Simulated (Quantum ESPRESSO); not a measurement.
# Sn2Pt (Fm-3m) in Quantum ESPRESSO: notebook

One crystal, Sn2Pt, is run at these levels: PBEsol; tasks: band structure.

Everything below comes from runs of Quantum ESPRESSO 7.5. Logs are shortened: lines on timing, memory, paths and dates and some standing lists are left out, and cuts for length are marked.

**1. The structure**

It takes space group Fm-3m (No. 225, cubic). Conventional cell: a = 6.425 Å, b = 6.425 Å, c = 6.425 Å, α = 90.00°, β = 90.00°, γ = 90.00°. Pt (site symmetry m-3m) has 8 Sn at 2.78 Å as nearest neighbours. Around Sn (site symmetry -43m) lie 4 Pt at 2.78 Å.

**2. Band structure, PBEsol**

File pw.in:

```
&CONTROL
  calculation = 'scf'
  prefix = 'pwscf'
  outdir = './tmp'
  pseudo_dir = './pseudo'
  tprnfor = .true.
  tstress = .true.
  disk_io = 'low'
/
&SYSTEM
  ibrav = 0
  nat = 3
  ntyp = 2
  ecutwfc = 68
  ecutrho = 544
  nbnd = 31
  occupations = 'smearing'
  smearing = 'fd'
  degauss = 0.00367493
/
&ELECTRONS
  conv_thr = 6d-10
  electron_maxstep = 120
  mixing_beta = 0.5
/
ATOMIC_SPECIES
Pt   195.0840 pt_pbesol_v1.4.uspp.F.UPF
Sn   118.7100 sn_pbesol_v1.4.uspp.F.UPF
CELL_PARAMETERS angstrom
   0.0000000000    3.2125000000    3.2125000000
   3.2125000000    0.0000000000    3.2125000000
   3.2125000000    3.2125000000    0.0000000000
ATOMIC_POSITIONS crystal
Pt     0.0000000000    0.0000000000    0.0000000000
Sn     0.7500000000    0.7500000000    0.7500000000
Sn     0.2500000000    0.2500000000    0.2500000000
K_POINTS automatic
7 7 7 0 0 0
```

File pp_density.in:

```
&INPUTPP
  prefix = 'pwscf'
  outdir = './tmp'
  filplot = 'density.dat'
  plot_num = 0
/
&PLOT
  nfile = 1
  filepp(1) = 'density.dat'
  iflag = 3
  output_format = 6
  fileout = 'density.cube'
/
```

File pp_potential.in:

```
&INPUTPP
  prefix = 'pwscf'
  outdir = './tmp'
  filplot = 'potential.dat'
  plot_num = 11
/
&PLOT
  nfile = 1
  filepp(1) = 'potential.dat'
  iflag = 3
  output_format = 6
  fileout = 'potential.cube'
/
```

File bands.in:

```
&CONTROL
  calculation = 'bands'
  prefix = 'pwscf'
  outdir = './tmp'
  pseudo_dir = './pseudo'
  disk_io = 'low'
  verbosity = 'high'
/
&SYSTEM
  ibrav = 0
  nat = 3
  ntyp = 2
  ecutwfc = 68
  ecutrho = 544
  nbnd = 31
  occupations = 'smearing'
  smearing = 'fd'
  degauss = 0.00367493
/
&ELECTRONS
  conv_thr = 1d-08
  electron_maxstep = 120
  mixing_beta = 0.5
  diago_full_acc = .true.
  startingwfc = 'random'
/
ATOMIC_SPECIES
Pt   195.0840 pt_pbesol_v1.4.uspp.F.UPF
Sn   118.7100 sn_pbesol_v1.4.uspp.F.UPF
CELL_PARAMETERS angstrom
   0.0000000000    3.2125000000    3.2125000000
   3.2125000000    0.0000000000    3.2125000000
   3.2125000000    3.2125000000    0.0000000000
ATOMIC_POSITIONS crystal
Pt     0.0000000000    0.0000000000    0.0000000000
Sn     0.7500000000    0.7500000000    0.7500000000
Sn     0.2500000000    0.2500000000    0.2500000000
K_POINTS crystal
60
 0.0000000000  0.0000000000  0.0000000000 1
 0.0625000000  0.0000000000  0.0625000000 1
 0.1250000000  0.0000000000  0.1250000000 1
 0.1875000000  0.0000000000  0.1875000000 1
 0.2500000000  0.0000000000  0.2500000000 1
 0.3125000000  0.0000000000  0.3125000000 1
 0.3750000000  0.0000000000  0.3750000000 1
 0.4375000000  0.0000000000  0.4375000000 1
 0.5000000000  0.0000000000  0.5000000000 1
 0.5000000000  0.0625000000  0.5625000000 1
 0.5000000000  0.1250000000  0.6250000000 1
 0.5000000000  0.1875000000  0.6875000000 1
 0.5000000000  0.2500000000  0.7500000000 1
 0.4375000000  0.3125000000  0.7500000000 1
 0.3750000000  0.3750000000  0.7500000000 1
 0.3375000000  0.3375000000  0.6750000000 1
 0.3000000000  0.3000000000  0.6000000000 1
 0.2625000000  0.2625000000  0.5250000000 1
 0.2250000000  0.2250000000  0.4500000000 1
 0.1875000000  0.1875000000  0.3750000000 1
 0.1500000000  0.1500000000  0.3000000000 1
 0.1125000000  0.1125000000  0.2250000000 1
 0.0750000000  0.0750000000  0.1500000000 1
 0.0375000000  0.0375000000  0.0750000000 1
 0.0000000000  0.0000000000  0.0000000000 1
 0.0625000000  0.0625000000  0.0625000000 1
 0.1250000000  0.1250000000  0.1250000000 1
 0.1875000000  0.1875000000  0.1875000000 1
 0.2500000000  0.2500000000  0.2500000000 1
 0.3125000000  0.3125000000  0.3125000000 1
 0.3750000000  0.3750000000  0.3750000000 1
 0.4375000000  0.4375000000  0.4375000000 1
 0.5000000000  0.5000000000  0.5000000000 1
 0.5250000000  0.4500000000  0.5250000000 1
 0.5500000000  0.4000000000  0.5500000000 1
 0.5750000000  0.3500000000  0.5750000000 1
 0.6000000000  0.3000000000  0.6000000000 1
 0.6250000000  0.2500000000  0.6250000000 1
 0.5833333333  0.2500000000  0.6666666667 1
 0.5416666667  0.2500000000  0.7083333333 1
 0.5000000000  0.2500000000  0.7500000000 1
 0.5000000000  0.2857142857  0.7142857143 1
 0.5000000000  0.3214285714  0.6785714286 1
 0.5000000000  0.3571428571  0.6428571429 1
 0.5000000000  0.3928571429  0.6071428571 1
 0.5000000000  0.4285714286  0.5714285714 1
 0.5000000000  0.4642857143  0.5357142857 1
 0.5000000000  0.5000000000  0.5000000000 1
 0.4821428571  0.4821428571  0.5357142857 1
 0.4642857143  0.4642857143  0.5714285714 1
 0.4464285714  0.4464285714  0.6071428571 1
 0.4285714286  0.4285714286  0.6428571429 1
 0.4107142857  0.4107142857  0.6785714286 1
 0.3928571429  0.3928571429  0.7142857143 1
 0.3750000000  0.3750000000  0.7500000000 1
 0.6250000000  0.2500000000  0.6250000000 1
 0.5937500000  0.1875000000  0.5937500000 1
 0.5625000000  0.1250000000  0.5625000000 1
 0.5312500000  0.0625000000  0.5312500000 1
 0.5000000000  0.0000000000  0.5000000000 1
```

Potentials or basis: GBRV 1.5 PBEsol.

Launch:

```bash
$ OMP_NUM_THREADS=1 mpirun -n 2 pw.x -nk 2 -in pw.in > pw.out
$ OMP_NUM_THREADS=1 mpirun -n 1 pp.x -in pp_density.in > pp_density.out
$ OMP_NUM_THREADS=1 mpirun -n 1 pp.x -in pp_potential.in > pp_potential.out
$ OMP_NUM_THREADS=1 mpirun -n 2 pw.x -nk 2 -in bands.in > bands.out
```

pw.out:

```text
This program is part of the open-source Quantum ESPRESSO suite
     for quantum simulation of materials; please cite
         "P. Giannozzi et al., J. Phys.:Condens. Matter 21 395502 (2009);
         "P. Giannozzi et al., J. Phys.:Condens. Matter 29 465901 (2017);
         "P. Giannozzi et al., J. Chem. Phys. 152 154105 (2020);
     in publications or presentations arising from this work. More details at

     Message from routine setup:
     using ibrav=0 with symmetry is DISCOURAGED, use correct ibrav instead

     K-points division:     npool     =       2
     Subspace diagonalization in iterative solution of the eigenvalue problem:
     a serial algorithm will be used

     G-vector sticks info
     --------------------
     sticks:   dense  smooth     PW     G-vecs:    dense   smooth      PW
     Sum        2749    1381    397                95801    33823    5209

     Using Slab Decomposition

     bravais-lattice index     =            0
     lattice parameter (alat)  =       8.5853  a.u.
     unit-cell volume          =     447.4618 (a.u.)^3
     number of atoms/cell      =            3
     number of atomic types    =            2
     number of electrons       =        44.00
     number of Kohn-Sham states=           31
     kinetic-energy cutoff     =      68.0000  Ry
     charge density cutoff     =     544.0000  Ry
     scf convergence threshold =      6.0E-10
     mixing beta               =       0.5000
     number of iterations used =            8  plain     mixing
     Exchange-correlation= SLA  PW   PSX  PSC
                           (   1   4  10   8   0   0   0)

     celldm(1)=   8.585330  celldm(2)=   0.000000  celldm(3)=   0.000000
     celldm(4)=   0.000000  celldm(5)=   0.000000  celldm(6)=   0.000000

     crystal axes: (cart. coord. in units of alat)
               a(1) = (   0.000000   0.707107   0.707107 )
               a(2) = (   0.707107   0.000000   0.707107 )
               a(3) = (   0.707107   0.707107   0.000000 )

     reciprocal axes: (cart. coord. in units 2 pi/alat)
               b(1) = ( -0.707107  0.707107  0.707107 )
               b(2) = (  0.707107 -0.707107  0.707107 )
               b(3) = (  0.707107  0.707107 -0.707107 )

     PseudoPot. # 1 for Pt read from file:
     pt_pbesol_v1.4.uspp.F.UPF
     Pseudo is Ultrasoft + core correction, Zval = 16.0
     Generated by new atomic code, or converted to UPF format
     Using radial grid of  985 points,  6 beta functions with:
                l(1) =   0
                l(2) =   0
                l(3) =   1
                l(4) =   1
                l(5) =   2
                l(6) =   2
     Q(r) pseudized with  8 coefficients,  rinner =    1.300   1.300   1.300
                                                       1.300   1.300

     PseudoPot. # 2 for Sn read from file:
     sn_pbesol_v1.4.uspp.F.UPF
     Pseudo is Ultrasoft + core correction, Zval = 14.0
     Generated by new atomic code, or converted to UPF format
     Using radial grid of  891 points,  6 beta functions with:
                l(1) =   0
                l(2) =   0
                l(3) =   1
                l(4) =   1
                l(5) =   2
                l(6) =   2
     Q(r) pseudized with  8 coefficients,  rinner =    1.350   1.350   1.350
                                                       1.350   1.350

     atomic species   valence    mass     pseudopotential
     Pt               16.00   195.08400     Pt( 1.00)
     Sn               14.00   118.71000     Sn( 1.00)

     48 Sym. Ops., with inversion, found

   Cartesian axes

     site n.     atom                  positions (alat units)
         1        Pt     tau(   1) = (   0.0000000   0.0000000   0.0000000  )
         2        Sn     tau(   2) = (   1.0606602   1.0606602   1.0606602  )
         3        Sn     tau(   3) = (   0.3535534   0.3535534   0.3535534  )

     number of k points=    20  Fermi-Dirac smearing, width (Ry)=  0.0037
                       cart. coord. in units 2pi/alat
[... 45 lines left out ...]
    -7.3407  -7.3407  -7.3268  -7.2578  -7.2119   2.7678   8.2440   9.0770
     9.0770  10.4710  10.6877  12.2490  14.6854  14.6854  14.6954  17.2405
    17.3278  18.2276  18.2276  19.8490  19.8490  20.6713  22.7179
[... 31 lines left out ...]
   -38.9643 -38.9642 -38.9641  -7.5519  -7.5123  -7.4700  -7.4590  -7.4455
    -7.3547  -7.3421  -7.3368  -7.2806  -7.2362   3.0829   7.7019   9.1021
     9.2859  10.4467  10.6554  12.4087  12.8167  14.8068  15.5750  16.3814
    16.9647  18.2221  18.6561  19.0658  21.2262  22.5703  23.3142

          k = 0.4041-0.0000 0.0000 (  4232 PWs)   bands (ev):

   -38.9645 -38.9642 -38.9642  -7.5660  -7.4937  -7.4411  -7.4282  -7.4282
    -7.3675  -7.3675  -7.3627  -7.3214  -7.2139   3.7267   7.3248   9.4240
     9.4240   9.7125  10.7366  11.9785  12.7659  12.7659  13.2703  16.6119
    18.9634  19.4906  19.4906  22.4220  22.5187  22.5187  23.1978
[... 10 lines left out ...]
   -38.9646 -38.9644 -38.9642  -7.4984  -7.4678  -7.4636  -7.4142  -7.4051
    -7.3887  -7.3856  -7.3475  -7.3365  -7.2866   5.4974   6.0509   8.4883
     9.5316   9.8984  10.4826  10.6588  11.5216  12.3310  14.7328  18.2614
    18.4259  18.8520  20.5445  21.7298  22.8036  24.9354  26.0055

          k = 0.0000-0.4041 0.4041 (  4233 PWs)   bands (ev):

   -38.9645 -38.9644 -38.9642  -7.4997  -7.4442  -7.4306  -7.4248  -7.4238
    -7.3813  -7.3709  -7.3622  -7.3611  -7.2957   4.8263   6.3803   8.8299
     9.7473   9.9127  10.1915  11.0540  11.2849  13.2380  15.1878  16.9883
    18.0223  19.2175  20.7115  21.2556  21.2558  24.0512  25.8244

          k = 0.6061-0.0000 0.0000 (  4248 PWs)   bands (ev):

   -38.9647 -38.9642 -38.9642  -7.5597  -7.5047  -7.4452  -7.4026  -7.4026
    -7.3890  -7.3890  -7.3651  -7.3179  -7.2155   5.1783   6.8288   7.9309
    10.0737  10.0737  10.7768  10.8655  11.2822  11.2822  13.7044  16.3911
    21.0639  21.0639  21.3231  23.1167  23.6563  24.7139  24.7139

          k =-0.0000-0.6061 0.6061 (  4236 PWs)   bands (ev):

   -38.9647 -38.9643 -38.9642  -7.5429  -7.4956  -7.4623  -7.3996  -7.3965
    -7.3951  -7.3939  -7.3463  -7.3252  -7.2346   5.7268   6.5652   7.5475
     9.9618  10.3150  10.4329  10.4630  11.3110  11.4390  14.1737  16.8533
    20.2863  20.3482  21.9665  22.5131  23.9659  24.4971  25.3168

          k = 0.4041 0.2020 0.0000 (  4219 PWs)   bands (ev):

   -38.9645 -38.9642 -38.9642  -7.5381  -7.4764  -7.4287  -7.4241  -7.4134
    -7.3856  -7.3768  -7.3667  -7.3352  -7.2470   4.0102   6.9596   9.1959
     9.6185   9.9651  10.7052  11.0427  11.9700  13.3565  14.7650  17.0436
    17.7605  18.3857  19.8460  21.3258  23.0051  23.6472  24.4815
[... 10 lines left out ...]
   -38.9646 -38.9643 -38.9642  -7.5315  -7.4847  -7.4564  -7.4099  -7.4013
    -7.3903  -7.3876  -7.3485  -7.3325  -7.2500   5.3859   6.5386   8.1663
     9.4400  10.1407  10.4228  10.8261  11.0526  12.0155  14.7432  17.2734
    18.4393  20.5345  21.5719  21.7799  23.9433  24.8013  25.1110

          k = 0.0000-0.4041 0.6061 (  4230 PWs)   bands (ev):

   -38.9645 -38.9645 -38.9642  -7.4951  -7.4849  -7.4611  -7.4337  -7.3991
    -7.3925  -7.3702  -7.3500  -7.3132  -7.2940   5.9439   6.0370   8.1746
     9.0358  10.2328  10.4292  10.7163  11.0151  12.1606  15.6255  17.2098
    18.5473  19.8740  20.2435  21.9946  23.9565  24.6320  25.2787

     the Fermi energy is    14.3659 ev

!    total energy              =    -528.49642398 Ry
     estimated scf accuracy    <          7.6E-11 Ry
     smearing contrib. (-TS)   =      -0.00067728 Ry
     internal energy E=F+TS    =    -528.49574670 Ry

     The total energy is F=E-TS. E is the sum of the following terms:
     one-electron contribution =    -161.11063963 Ry
     hartree contribution      =     113.67090754 Ry
     xc contribution           =    -141.99545244 Ry
     ewald contribution        =    -339.06056218 Ry

     convergence has been achieved in  14 iterations

     negative rho (up, down):  1.728E-01 0.000E+00

     Forces acting on atoms (cartesian axes, Ry/au):

     atom    1 type  1   force =    -0.00000000   -0.00000000    0.00000000
     atom    2 type  2   force =     0.00000000   -0.00000000    0.00000000
     atom    3 type  2   force =    -0.00000000    0.00000000   -0.00000000

     Total force =     0.000000     Total SCF correction =     0.000000

     Computing stress (Cartesian axis) and pressure

     negative rho (up, down):  1.728E-01 0.000E+00
          total   stress  (Ry/bohr**3)                   (kbar)     P=       13.11
   0.00008910  -0.00000000  -0.00000000           13.11       -0.00       -0.00
  -0.00000000   0.00008910  -0.00000000           -0.00       13.11       -0.00
  -0.00000000  -0.00000000   0.00008910           -0.00       -0.00       13.11

=------------------------------------------------------------------------------=
   JOB DONE.
=------------------------------------------------------------------------------=
```

Run time: 2.5 min. Hardware: 2 MPI ranks of Arm Neoverse V1, shared host; peak memory 0.5 GiB.

What came out:

```
Free energy            : -7190.5602 eV
Pressure               : 1.3 GPa
Band gap on the k mesh : none (metal or under the smearing width)
```

Levels at the corners of the path, in eV from the Fermi level:
| point | band 19 | band 20 | band 21 | band 22 | band 23 | band 24 | band 25 | band 26 |
| --- | --- | --- | --- | --- | --- | --- | --- | --- |
| Γ | -3.70 | -2.98 | 2.36 | 2.36 | 2.36 | 2.67 | 2.67 | 2.67 |
| X | -3.60 | -3.58 | -3.48 | -3.48 | -0.61 | 2.01 | 7.07 | 7.07 |
| W | -3.77 | -3.77 | -3.58 | -2.30 | 2.12 | 2.12 | 4.25 | 4.95 |
| K | -4.10 | -3.70 | -3.05 | -2.34 | 0.26 | 3.53 | 4.66 | 4.97 |
| Γ | -3.70 | -2.98 | 2.36 | 2.36 | 2.36 | 2.67 | 2.67 | 2.67 |
| L | -3.66 | -3.66 | -0.74 | -0.74 | 0.65 | 0.92 | 2.71 | 2.71 |
| U | -4.10 | -3.70 | -3.05 | -2.34 | 0.26 | 3.53 | 4.66 | 4.97 |
| W | -3.77 | -3.77 | -3.58 | -2.30 | 2.12 | 2.12 | 4.25 | 4.95 |
| L | -3.66 | -3.66 | -0.74 | -0.74 | 0.65 | 0.92 | 2.71 | 2.71 |
| K | -4.10 | -3.70 | -3.05 | -2.34 | 0.26 | 3.53 | 4.66 | 4.97 |
| U | -4.10 | -3.70 | -3.05 | -2.34 | 0.26 | 3.53 | 4.66 | 4.97 |
| X | -3.60 | -3.58 | -3.48 | -3.48 | -0.61 | 2.01 | 7.07 | 7.07 |

Caveat: some levels on the path didn't converge; spin-orbit coupling is left out, which moves the levels of the heavy elements.

**3. Band structure, PBEsol**

Changes to pw.in since step 2:

```diff
@@ -13,5 +13,4 @@
   ntyp = 2
-  ecutwfc = 68
-  ecutrho = 544
-  nbnd = 31
+  ecutwfc = 102
+  nbnd = 42
   occupations = 'smearing'
@@ -26,4 +25,4 @@
 ATOMIC_SPECIES
-Pt   195.0840 pt_pbesol_v1.4.uspp.F.UPF
-Sn   118.7100 sn_pbesol_v1.4.uspp.F.UPF
+Pt   195.0840 Pt.upf
+Sn   118.7100 Sn.upf
 CELL_PARAMETERS angstrom
```

Changes to bands.in since step 2:

```diff
@@ -12,5 +12,4 @@
   ntyp = 2
-  ecutwfc = 68
-  ecutrho = 544
-  nbnd = 31
+  ecutwfc = 102
+  nbnd = 42
   occupations = 'smearing'
@@ -27,4 +26,4 @@
 ATOMIC_SPECIES
-Pt   195.0840 pt_pbesol_v1.4.uspp.F.UPF
-Sn   118.7100 sn_pbesol_v1.4.uspp.F.UPF
+Pt   195.0840 Pt.upf
+Sn   118.7100 Sn.upf
 CELL_PARAMETERS angstrom
```

Potentials or basis: PseudoDojo 0.4 SR PBEsol stringent.

Launch:

```bash
$ OMP_NUM_THREADS=1 mpirun -n 2 pw.x -nk 2 -in pw.in > pw.out
$ OMP_NUM_THREADS=1 mpirun -n 2 pw.x -nk 2 -in bands.in > bands.out
```

It took 3.9 min on 2 MPI ranks of Arm Neoverse V1, shared host; peak memory 0.48 GiB.

Results (log left out):

| Property | Result |
| --- | --- |
| Free energy | -15604.7287 eV |
| Pressure | 1.9 GPa |
| Band gap on the k mesh | none (metal or under the smearing width) |

Levels at the corners of the path, in eV from the Fermi level:
| point | band 29 | band 30 | band 31 | band 32 | band 33 | band 34 |
| --- | --- | --- | --- | --- | --- | --- |
| Γ | -2.98 | 2.36 | 2.36 | 2.36 | 2.67 | 2.67 |
| X | -3.58 | -3.48 | -3.48 | -0.61 | 2.00 | 7.07 |
| W | -3.77 | -3.58 | -2.29 | 2.12 | 2.12 | 4.25 |
| K | -3.69 | -3.04 | -2.34 | 0.26 | 3.53 | 4.66 |
| Γ | -2.98 | 2.36 | 2.36 | 2.36 | 2.67 | 2.67 |
| L | -3.65 | -0.75 | -0.75 | 0.65 | 0.92 | 2.72 |
| U | -3.69 | -3.04 | -2.34 | 0.26 | 3.53 | 4.66 |
| W | -3.77 | -3.58 | -2.29 | 2.12 | 2.12 | 4.25 |
| L | -3.65 | -0.75 | -0.75 | 0.65 | 0.92 | 2.72 |
| K | -3.69 | -3.04 | -2.34 | 0.26 | 3.53 | 4.66 |
| U | -3.69 | -3.04 | -2.34 | 0.26 | 3.53 | 4.66 |
| X | -3.58 | -3.48 | -3.48 | -0.61 | 2.00 | 7.07 |

Caveat: spin-orbit coupling is left out, which moves the levels of the heavy elements.

**4. Band structure, PBEsol**

Changes to pw.in since step 3:

```diff
@@ -13,4 +13,4 @@
   ntyp = 2
-  ecutwfc = 102
-  nbnd = 42
+  ecutwfc = 84
+  nbnd = 32
   occupations = 'smearing'
```

Changes to bands.in since step 3:

```diff
@@ -12,4 +12,4 @@
   ntyp = 2
-  ecutwfc = 102
-  nbnd = 42
+  ecutwfc = 84
+  nbnd = 32
   occupations = 'smearing'
```

Potentials or basis: PseudoDojo 0.4.1 SR PBEsol standard.

Launch:

```bash
$ OMP_NUM_THREADS=1 mpirun -n 2 pw.x -nk 2 -in pw.in > pw.out
$ OMP_NUM_THREADS=1 mpirun -n 2 pw.x -nk 2 -in bands.in > bands.out
```

Wall time 3.1 min (2 MPI ranks of Arm Neoverse V1, shared host); peak memory 0.3 GiB.

The run converged. Its results:

```yaml
Free_energy: -7833.2702 eV
Pressure: 2.0 GPa
Band_gap_on_the_k_mesh: none (metal or under the smearing width)
```

Levels at the corners of the path, in eV from the Fermi level:
| point | band 19 | band 20 | band 21 | band 22 | band 23 | band 24 | band 25 | band 26 | band 27 | band 28 |
| --- | --- | --- | --- | --- | --- | --- | --- | --- | --- | --- |
| Γ | -3.69 | -3.69 | -2.99 | 2.36 | 2.36 | 2.36 | 2.67 | 2.67 | 2.67 | 3.92 |
| X | -3.99 | -3.60 | -3.57 | -3.48 | -3.48 | -0.61 | 2.00 | 7.07 | 7.07 | 7.48 |
| W | -3.98 | -3.77 | -3.77 | -3.57 | -2.29 | 2.12 | 2.12 | 4.26 | 4.96 | 6.38 |
| K | -4.15 | -4.10 | -3.69 | -3.04 | -2.34 | 0.26 | 3.53 | 4.66 | 4.96 | 6.97 |
| Γ | -3.69 | -3.69 | -2.99 | 2.36 | 2.36 | 2.36 | 2.67 | 2.67 | 2.67 | 3.92 |
| L | -4.16 | -3.65 | -3.65 | -0.75 | -0.75 | 0.64 | 0.92 | 2.72 | 2.72 | 7.94 |
| U | -4.15 | -4.10 | -3.69 | -3.04 | -2.34 | 0.26 | 3.53 | 4.66 | 4.96 | 6.97 |
| W | -3.98 | -3.77 | -3.77 | -3.57 | -2.29 | 2.12 | 2.12 | 4.26 | 4.96 | 6.38 |
| L | -4.16 | -3.65 | -3.65 | -0.75 | -0.75 | 0.64 | 0.92 | 2.72 | 2.72 | 7.94 |
| K | -4.15 | -4.10 | -3.69 | -3.04 | -2.34 | 0.26 | 3.53 | 4.66 | 4.96 | 6.97 |
| U | -4.15 | -4.10 | -3.69 | -3.04 | -2.34 | 0.26 | 3.53 | 4.66 | 4.96 | 6.97 |
| X | -3.99 | -3.60 | -3.57 | -3.48 | -3.48 | -0.61 | 2.00 | 7.07 | 7.07 | 7.48 |

Caveat: some levels on the path didn't converge; spin-orbit coupling is left out, which moves the levels of the heavy elements.

**5. Overview**

| potentials or basis | cutoff (eV) | gap on the mesh (eV) | pressure (GPa) |
| --- | --- | --- | --- |
| GBRV 1.5 PBEsol | 925 | none | 1.3 |
| PseudoDojo 0.4 SR PBEsol stringent | 1388 | none | 1.9 |
| PseudoDojo 0.4.1 SR PBEsol standard | 1143 | none | 2.0 |

Alike in all rows: task band structure; level PBEsol; no spin polarisation; cell as given; k mesh 7 × 7 × 7; smearing fermi-dirac 0.05 eV.

Caveats: spin-orbit coupling is left out, which moves the levels of the heavy elements; some levels on the path didn't converge (some runs).

Absolute energies hang on the potentials; compare differences alone.
